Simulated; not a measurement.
Space group P4/nmm:1 (No. 129). a = 4.509 Å, b = 4.509 Å, c = 7.691 Å, α = 90.00°, β = 90.00°, γ = 90.00°
```
atom site symmetry x y z
   K    2c       4mm  0.0000  0.5000  0.6617
  Ag    2a      -4m2  0.0000  0.0000  0.0000
  Se    2c       4mm  0.0000  0.5000  0.2171
```

Equation of state of this KAgSe structure (not necessarily the ground state), with shape and atoms relaxed at each volume where symmetry leaves them free. Method: DFT r2SCAN, scalar-relativistic, plane waves, PAW.

Settings: cutoff 500 eV, Γ-centred mesh 6×6×4 on the computed 6-atom cell, Gaussian smearing of 0.02 eV; no spin polarisation.

| V (Å³/atom) | E − E(largest V) (meV/atom) | P (GPa) | gap on mesh (eV) |
| --- | --- | --- | --- |
| 24.494 | 2.58 | 2.27 | 1.04 |
| 25.276 | -5.35 | 1.02 | 0.99 |
| 26.057 | -7.76 | 0.00 | 0.94 |
| 26.839 | -5.67 | -0.83 | 0.90 |
| 27.621 | 0.00 | -1.48 | 0.85 |

Problem. Fit a third-order Birch–Murnaghan equation to E(V).

Solution. V0 = 26.06 Å³/atom, B0 = 30 GPa, B0' = 6.2.

Cost: 5 runs of about 10 core-minutes in all, on Arm Neoverse V2 (shared hosts).